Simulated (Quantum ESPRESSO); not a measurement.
# CrB4 (Immm) in Quantum ESPRESSO: notebook, part 2 of 2

Quantum ESPRESSO 7.5. The steps go on from the part before.

## Step 3: Band structure, r2SCAN, collinear spin, ferromagnetic start

Input file pw.in:

```
&CONTROL
  calculation = 'scf'
  prefix = 'pwscf'
  outdir = './tmp'
  pseudo_dir = './pseudo'
  tprnfor = .true.
  disk_io = 'low'
/
&SYSTEM
  ibrav = 0
  celldm(1) = 8
  nat = 5
  ntyp = 2
  ecutwfc = 70
  nbnd = 23
  input_dft = 'r2scan'
  occupations = 'smearing'
  smearing = 'fd'
  degauss = 0.00367493
  nspin = 2
  starting_magnetization(1) = 0.2143
  starting_magnetization(2) = 0
  nosym = .true.
/
&ELECTRONS
  conv_thr = 1d-08
  electron_maxstep = 120
  mixing_beta = 0.3
/
ATOMIC_SPECIES
Cr    51.9961 Cr_ONCV_PBE-1.2.upf
B     10.8100 B_ONCV_PBE-1.2.upf
CELL_PARAMETERS alat
 -0.3391704070055   0.5607998490593   0.6478926018279
  0.3391704070055  -0.5607998490593   0.6478926018279
  0.3391704070055   0.5607998490593  -0.6478926018279
ATOMIC_POSITIONS crystal
Cr     0.0000000000    0.0000000000    0.0000000000
B      0.5374000000    0.3441000000    0.1933000000
B      0.4626000000    0.6559000000    0.8067000000
B      0.8492000000    0.6559000000    0.1933000000
B      0.1508000000    0.3441000000    0.8067000000
K_POINTS automatic
6 6 6 0 0 0
```

Input file bands.in:

```
&CONTROL
  calculation = 'bands'
  prefix = 'pwscf'
  outdir = './tmp'
  pseudo_dir = './pseudo'
  disk_io = 'low'
  verbosity = 'high'
/
&SYSTEM
  ibrav = 0
  celldm(1) = 8
  nat = 5
  ntyp = 2
  ecutwfc = 70
  nbnd = 23
  input_dft = 'r2scan'
  occupations = 'smearing'
  smearing = 'fd'
  degauss = 0.00367493
  nspin = 2
  starting_magnetization(1) = 0.2143
  starting_magnetization(2) = 0
  nosym = .true.
/
&ELECTRONS
  conv_thr = 1d-08
  electron_maxstep = 120
  mixing_beta = 0.3
  diago_full_acc = .true.
  startingwfc = 'random'
/
ATOMIC_SPECIES
Cr    51.9961 Cr_ONCV_PBE-1.2.upf
B     10.8100 B_ONCV_PBE-1.2.upf
CELL_PARAMETERS alat
 -0.3391704070055   0.5607998490593   0.6478926018279
  0.3391704070055  -0.5607998490593   0.6478926018279
  0.3391704070055   0.5607998490593  -0.6478926018279
ATOMIC_POSITIONS crystal
Cr     0.0000000000    0.0000000000    0.0000000000
B      0.5374000000    0.3441000000    0.1933000000
B      0.4626000000    0.6559000000    0.8067000000
B      0.8492000000    0.6559000000    0.1933000000
B      0.1508000000    0.3441000000    0.8067000000
K_POINTS crystal
61
 0.0000000000  0.0000000000  0.0000000000 1
-0.0455017870  0.0455017870  0.0455017870 1
-0.0910035740  0.0910035740  0.0910035740 1
-0.1365053610  0.1365053610  0.1365053610 1
-0.1820071480  0.1820071480  0.1820071480 1
-0.2275089350  0.2275089350  0.2275089350 1
-0.2730107220  0.2730107220  0.2730107220 1
-0.3185125090  0.3185125090  0.3185125090 1
-0.2558176696  0.2558176696  0.3812073484 1
-0.1705451131  0.1705451131  0.4208048989 1
-0.0852725565  0.0852725565  0.4604024495 1
 0.0000000000  0.0000000000  0.5000000000 1
 0.0833333333  0.0833333333  0.4166666667 1
 0.1666666667  0.1666666667  0.3333333333 1
 0.2500000000  0.2500000000  0.2500000000 1
 0.1666666667  0.3333333333  0.1666666667 1
 0.0833333333  0.4166666667  0.0833333333 1
 0.0000000000  0.5000000000  0.0000000000 1
 0.1061708363  0.5604958303 -0.1061708363 1
 0.2123416727  0.6209916607 -0.2123416727 1
 0.3185125090  0.6814874910 -0.3185125090 1
 0.3638843817  0.6361156183 -0.3638843817 1
 0.4092562545  0.5907437455 -0.4092562545 1
 0.4546281272  0.5453718728 -0.4546281272 1
 0.5000000000  0.5000000000 -0.5000000000 1
 0.4285714286  0.4285714286 -0.4285714286 1
 0.3571428571  0.3571428571 -0.3571428571 1
 0.2857142857  0.2857142857 -0.2857142857 1
 0.2142857143  0.2142857143 -0.2142857143 1
 0.1428571429  0.1428571429 -0.1428571429 1
 0.0714285714  0.0714285714 -0.0714285714 1
 0.0000000000  0.0000000000  0.0000000000 1
 0.0624721658 -0.0624721658  0.0624721658 1
 0.1249443316 -0.1249443316  0.1249443316 1
 0.1874164974 -0.1874164974  0.1874164974 1
 0.2498886632 -0.2498886632  0.2498886632 1
 0.3123608290 -0.3123608290  0.3123608290 1
 0.3748329948 -0.3748329948  0.3748329948 1
 0.4373051606 -0.4373051606  0.4373051606 1
 0.4498441285 -0.3498441285  0.3498441285 1
 0.4623830964 -0.2623830964  0.2623830964 1
 0.4749220642 -0.1749220642  0.1749220642 1
 0.4874610321 -0.0874610321  0.0874610321 1
 0.5000000000  0.0000000000  0.0000000000 1
 0.4687500000  0.0312500000  0.0312500000 1
 0.4375000000  0.0625000000  0.0625000000 1
 0.4062500000  0.0937500000  0.0937500000 1
 0.3750000000  0.1250000000  0.1250000000 1
 0.3437500000  0.1562500000  0.1562500000 1
 0.3125000000  0.1875000000  0.1875000000 1
 0.2812500000  0.2187500000  0.2187500000 1
 0.2500000000  0.2500000000  0.2500000000 1
 0.2558176696 -0.2558176696  0.6187926516 1
 0.2860655848 -0.2860655848  0.5885447364 1
 0.3163134999 -0.3163134999  0.5582968213 1
 0.3465614151 -0.3465614151  0.5280489061 1
 0.3768093303 -0.3768093303  0.4978009909 1
 0.4070572454 -0.4070572454  0.4675530758 1
 0.4373051606 -0.4373051606  0.4373051606 1
 0.5626948394  0.4373051606 -0.4373051606 1
 0.5000000000  0.5000000000 -0.5000000000 1
```

Potentials or basis: SG15 PBE 1.2.

Run with:

```console
$ OMP_NUM_THREADS=1 mpirun -n 2 pw.x -nk 2 -in pw.in > pw.out
$ OMP_NUM_THREADS=1 mpirun -n 2 pw.x -nk 2 -in bands.in > bands.out
```

pw.out:

```text
This program is part of the open-source Quantum ESPRESSO suite
     for quantum simulation of materials; please cite
         "P. Giannozzi et al., J. Phys.:Condens. Matter 21 395502 (2009);
         "P. Giannozzi et al., J. Phys.:Condens. Matter 29 465901 (2017);
         "P. Giannozzi et al., J. Chem. Phys. 152 154105 (2020);
     in publications or presentations arising from this work. More details at

     IMPORTANT: XC functional enforced from input :
     Exchange-correlation= R2SCAN
                           (   0   0   0   0   0 497 498)
     Any further DFT definition will be discarded
     Please, verify this is what you really want

     K-points division:     npool     =       2
     Subspace diagonalization in iterative solution of the eigenvalue problem:
     a serial algorithm will be used

     G-vector sticks info
     --------------------
     sticks:   dense  smooth     PW     G-vecs:    dense   smooth      PW
     Sum        1213    1213    421                20027    20027    4083

     Using Slab Decomposition

     bravais-lattice index     =            0
     lattice parameter (alat)  =       8.0000  a.u.
     unit-cell volume          =     252.3823 (a.u.)^3
     number of atoms/cell      =            5
     number of atomic types    =            2
     number of electrons       =        26.00
     number of Kohn-Sham states=           23
     kinetic-energy cutoff     =      70.0000  Ry
     charge density cutoff     =     280.0000  Ry
     scf convergence threshold =      1.0E-08
     mixing beta               =       0.3000
     number of iterations used =            8  plain     mixing
     Exchange-correlation= R2SCAN
                           (   0   0   0   0   0 497 498)

     celldm(1)=   8.000000  celldm(2)=   0.000000  celldm(3)=   0.000000
     celldm(4)=   0.000000  celldm(5)=   0.000000  celldm(6)=   0.000000

     crystal axes: (cart. coord. in units of alat)
               a(1) = (  -0.339170   0.560800   0.647893 )
               a(2) = (   0.339170  -0.560800   0.647893 )
               a(3) = (   0.339170   0.560800  -0.647893 )

     reciprocal axes: (cart. coord. in units 2 pi/alat)
               b(1) = (  0.000000  0.891584  0.771733 )
               b(2) = (  1.474185 -0.000000  0.771733 )
               b(3) = (  1.474185  0.891584  0.000000 )

     PseudoPot. # 1 for Cr read from file:
     Cr_ONCV_PBE-1.2.upf
     Pseudo is Norm-conserving, Zval = 14.0
     Generated using ONCVPSP code by D. R. Hamann
     Using radial grid of  602 points,  6 beta functions with:
                l(1) =   0
                l(2) =   0
                l(3) =   1
                l(4) =   1
                l(5) =   2
                l(6) =   2

     PseudoPot. # 2 for B  read from file:
     B_ONCV_PBE-1.2.upf
     Pseudo is Norm-conserving, Zval =  3.0
     Generated using ONCVPSP code by D. R. Hamann
     Using radial grid of  602 points,  4 beta functions with:
                l(1) =   0
                l(2) =   0
                l(3) =   1
                l(4) =   1

     atomic species   valence    mass     pseudopotential
     Cr               14.00    51.99610     Cr( 1.00)
     B                 3.00    10.81000     B ( 1.00)

     Starting magnetic structure
     atomic species   magnetization
     Cr              0.214
     B               0.000

     No symmetry found

   Cartesian axes

     site n.     atom                  positions (alat units)
         1        Cr     tau(   1) = (   0.0000000   0.0000000   0.0000000  )
         2        B      tau(   2) = (   0.0000000   0.2168052   0.4458797  )
         3        B      tau(   3) = (   0.3391704   0.3439946   0.2020129  )
         4        B      tau(   4) = (   0.0000000   0.2168052   0.8499055  )
         5        B      tau(   5) = (   0.3391704   0.3439946  -0.2020129  )

     number of k points=   112  Fermi-Dirac smearing, width (Ry)=  0.0037

     Number of k-points >= 100: set verbosity='high' to print them.

     Dense  grid:    20027 G-vectors     FFT dimensions: (  40,  40,  40)

     WARNING: libxc functional with ID  497 depends
      on external parameters: check the user_guide of
      QE if you need to modify them or to check their
      default values.

     WARNING: libxc functional with ID  498 depends
      on external parameters: check the user_guide of
      QE if you need to modify them or to check their
      default values.
     Generating pointlists ...
     new r_m :   0.2045 (alat units)  1.6361 (a.u.) for type    1
     new r_m :   0.1667 (alat units)  1.3333 (a.u.) for type    2

     Initial potential from superposition of free atoms

     starting charge      25.8640, renormalised to      26.0000
     Starting wfcs are random

     Self-consistent Calculation

     iteration #  1     ecut=    70.00 Ry     beta= 0.30
     Davidson diagonalization with overlap
     ethr =  1.00E-02,  avg # of iterations = 10.0

     total energy              =    -190.08909737 Ry
     estimated scf accuracy    <      10.25559082 Ry

     total magnetization       =     0.88 Bohr mag/cell
     absolute magnetization    =     1.65 Bohr mag/cell

     iteration #  2     ecut=    70.00 Ry     beta= 0.30
     Davidson diagonalization with overlap
     ethr =  1.00E-02,  avg # of iterations =  1.0

     total energy              =    -190.09987813 Ry
     estimated scf accuracy    <       3.43028846 Ry

     total magnetization       =     1.14 Bohr mag/cell
     absolute magnetization    =     2.02 Bohr mag/cell

     iteration #  3     ecut=    70.00 Ry     beta= 0.30
     Davidson diagonalization with overlap
     ethr =  1.00E-02,  avg # of iterations =  1.0

     total energy              =    -190.17920474 Ry
     estimated scf accuracy    <       3.28829586 Ry

     total magnetization       =     0.62 Bohr mag/cell
     absolute magnetization    =     1.41 Bohr mag/cell

     iteration #  4     ecut=    70.00 Ry     beta= 0.30
     Davidson diagonalization with overlap
     ethr =  1.00E-02,  avg # of iterations =  1.0

     total energy              =    -190.26390356 Ry
     estimated scf accuracy    <       0.07334935 Ry

     total magnetization       =     0.56 Bohr mag/cell
     absolute magnetization    =     1.39 Bohr mag/cell

     iteration #  5     ecut=    70.00 Ry     beta= 0.30
     Davidson diagonalization with overlap
     ethr =  2.82E-04,  avg # of iterations =  1.3

     total energy              =    -190.26398699 Ry
     estimated scf accuracy    <       0.06349210 Ry

     total magnetization       =     0.52 Bohr mag/cell
     absolute magnetization    =     1.34 Bohr mag/cell

     iteration #  6     ecut=    70.00 Ry     beta= 0.30
     Davidson diagonalization with overlap
     ethr =  2.44E-04,  avg # of iterations =  1.0

     total energy              =    -190.27599510 Ry
     estimated scf accuracy    <       0.01523397 Ry

     total magnetization       =     0.15 Bohr mag/cell
     absolute magnetization    =     0.71 Bohr mag/cell

     iteration #  7     ecut=    70.00 Ry     beta= 0.30
     Davidson diagonalization with overlap
     ethr =  5.86E-05,  avg # of iterations =  2.2

     total energy              =    -190.27424819 Ry
     estimated scf accuracy    <       0.01292531 Ry

     total magnetization       =     0.16 Bohr mag/cell
     absolute magnetization    =     0.72 Bohr mag/cell
[... 98 lines left out ...]
     total magnetization       =     0.01 Bohr mag/cell
     absolute magnetization    =     0.03 Bohr mag/cell

     iteration # 18     ecut=    70.00 Ry     beta= 0.30
     Davidson diagonalization with overlap
     ethr =  6.18E-09,  avg # of iterations =  2.0

     total energy              =    -190.28150455 Ry
     estimated scf accuracy    <       0.00000056 Ry

     total magnetization       =     0.01 Bohr mag/cell
     absolute magnetization    =     0.02 Bohr mag/cell

     iteration # 19     ecut=    70.00 Ry     beta= 0.30
     Davidson diagonalization with overlap
     ethr =  2.15E-09,  avg # of iterations =  2.9

     total energy              =    -190.28151513 Ry
     estimated scf accuracy    <       0.00000010 Ry

     total magnetization       =     0.00 Bohr mag/cell
     absolute magnetization    =     0.00 Bohr mag/cell

     iteration # 20     ecut=    70.00 Ry     beta= 0.30
     Davidson diagonalization with overlap
     ethr =  3.67E-10,  avg # of iterations =  2.0

     total energy              =    -190.28151516 Ry
     estimated scf accuracy    <       0.00000004 Ry

     total magnetization       =    -0.00 Bohr mag/cell
     absolute magnetization    =     0.00 Bohr mag/cell

     iteration # 21     ecut=    70.00 Ry     beta= 0.30
     Davidson diagonalization with overlap
     ethr =  1.44E-10,  avg # of iterations =  2.0

     total energy              =    -190.28151543 Ry
     estimated scf accuracy    <       0.00000001 Ry

     total magnetization       =     0.00 Bohr mag/cell
     absolute magnetization    =     0.00 Bohr mag/cell

     iteration # 22     ecut=    70.00 Ry     beta= 0.30
     Davidson diagonalization with overlap
     ethr =  5.02E-11,  avg # of iterations =  2.0

     Magnetic moment per site  (integrated on atomic sphere of radius R)
     atom   1 (R=0.205)  charge= 11.3350  magn=  0.0005
     atom   2 (R=0.167)  charge=  1.2742  magn= -0.0000
     atom   3 (R=0.167)  charge=  1.2742  magn= -0.0000
     atom   4 (R=0.167)  charge=  1.2742  magn= -0.0000
     atom   5 (R=0.167)  charge=  1.2742  magn= -0.0000

     End of self-consistent calculation

     Number of k-points >= 100: set verbosity='high' to print the bands.

     the Fermi energy is    13.8655 ev

!    total energy              =    -190.28151545 Ry
     estimated scf accuracy    <          4.5E-09 Ry
     smearing contrib. (-TS)   =      -0.00036508 Ry
     internal energy E=F+TS    =    -190.28115037 Ry

     The total energy is F=E-TS. E is the sum of the following terms:
     one-electron contribution =     -75.00645120 Ry
     hartree contribution      =      50.50174722 Ry
     xc contribution           =     -27.87475176 Ry
     ewald contribution        =    -137.90169462 Ry

     total magnetization       =     0.00 Bohr mag/cell
     absolute magnetization    =     0.00 Bohr mag/cell

     convergence has been achieved in  22 iterations

     Forces acting on atoms (cartesian axes, Ry/au):

     atom    1 type  1   force =     0.00000002    0.00000002   -0.00000002
     atom    2 type  2   force =     0.00000001    0.00920789   -0.01263867
     atom    3 type  2   force =     0.00000002   -0.00920779    0.01263865
     atom    4 type  2   force =    -0.00000001    0.00920763    0.01263843
     atom    5 type  2   force =    -0.00000003   -0.00920775   -0.01263838

     Total force =     0.031274     Total SCF correction =     0.000012

=------------------------------------------------------------------------------=
   JOB DONE.
=------------------------------------------------------------------------------=
```

Run time: 31 min. Hardware: 2 MPI ranks of Intel Xeon at 2.50GHz (Skylake/Cascade Lake), shared host; peak memory 0.42 GiB.

What came out:

| Item | Value |
| --- | --- |
| Free energy | -2588.9119 eV |
| Largest force | 0.402 eV/Å |
| Band gap on the k mesh | none (metal or under the smearing width) |
| Net moment | 0.00 μB per cell |
| Absolute moment | 0.00 μB per cell |
| Valence electrons inside the program's atomic spheres | Cr 11.33; B 1.27 |

Forces in eV/Å, atoms in the order of the input:
```
Cr   0.000  0.000  0.000
B    0.000  0.237 -0.325
B    0.000 -0.237  0.325
B    0.000  0.237  0.325
B    0.000 -0.237 -0.325
```

Levels at the corners of the path, in eV from the Fermi level:
Spin up:
```csv
point,band 10,band 11,band 12,band 13,band 14,band 15,band 16,band 17
Γ,-4.71,-2.70,-2.45,-0.74,3.46,4.26,4.35,4.75
X,-3.91,-3.36,-2.19,-0.28,1.20,1.86,2.54,2.82
L,-4.12,-3.38,-2.03,-0.27,1.21,1.74,2.65,2.81
T,-4.82,-4.64,-1.73,-0.49,1.00,1.75,3.08,4.78
W,-4.23,-3.51,-2.86,-1.24,1.56,1.61,3.38,4.46
R,-4.77,-4.20,-3.93,-1.94,1.67,3.05,3.12,3.66
X1,-3.91,-3.36,-2.19,-0.28,1.20,1.86,2.54,2.82
Z,-2.26,-1.68,-0.69,0.04,0.05,0.75,3.24,3.25
Γ,-4.71,-2.70,-2.45,-0.74,3.46,4.26,4.35,4.75
Y,-2.40,-1.71,-0.45,-0.29,-0.09,1.19,3.14,3.29
S,-3.17,-3.04,-1.97,-0.16,0.24,2.84,3.87,4.14
W,-4.23,-3.51,-2.86,-1.24,1.56,1.61,3.38,4.46
L1,-4.12,-3.38,-2.03,-0.27,1.21,1.74,2.65,2.81
Y,-2.40,-1.71,-0.45,-0.29,-0.09,1.19,3.14,3.29
Y1,-2.40,-1.71,-0.45,-0.29,-0.09,1.19,3.14,3.29
Z,-2.26,-1.68,-0.69,0.04,0.05,0.75,3.24,3.25
```
Spin down:
```csv
point,band 9,band 10,band 11,band 12,band 13,band 14,band 15,band 16,band 17,band 18
Γ,-5.19,-4.71,-2.70,-2.45,-0.74,3.46,4.26,4.35,4.75,5.05
X,-6.47,-3.91,-3.36,-2.19,-0.28,1.20,1.86,2.54,2.82,7.77
L,-6.26,-4.12,-3.38,-2.03,-0.27,1.21,1.74,2.65,2.81,7.41
T,-6.30,-4.82,-4.64,-1.73,-0.49,1.00,1.75,3.08,4.78,5.09
W,-4.36,-4.23,-3.51,-2.86,-1.24,1.56,1.61,3.38,4.46,5.62
R,-5.47,-4.77,-4.20,-3.93,-1.94,1.67,3.05,3.12,3.66,6.91
X1,-6.47,-3.91,-3.36,-2.19,-0.28,1.20,1.86,2.54,2.82,7.77
Z,-2.42,-2.26,-1.68,-0.69,0.04,0.05,0.75,3.24,3.25,8.64
Γ,-5.19,-4.71,-2.70,-2.45,-0.74,3.46,4.26,4.35,4.75,5.05
Y,-2.53,-2.40,-1.70,-0.45,-0.29,-0.09,1.19,3.14,3.29,8.65
S,-3.55,-3.17,-3.04,-1.97,-0.15,0.24,2.84,3.87,4.14,7.08
W,-4.36,-4.23,-3.51,-2.86,-1.24,1.56,1.61,3.38,4.46,5.62
L1,-6.26,-4.12,-3.38,-2.03,-0.27,1.21,1.74,2.65,2.81,7.41
Y,-2.53,-2.40,-1.70,-0.45,-0.29,-0.09,1.19,3.14,3.29,8.65
Y1,-2.53,-2.40,-1.70,-0.45,-0.29,-0.09,1.19,3.14,3.29,8.65
Z,-2.42,-2.26,-1.68,-0.69,0.04,0.05,0.75,3.24,3.25,8.64
```

Caveat: the k mesh is coarse (spacing up to 0.43 Å⁻¹), so the values aren't converged; the potentials were made for another functional, which shifts forces and pressure; the starting moments collapsed, and a magnetic state may lie lower.
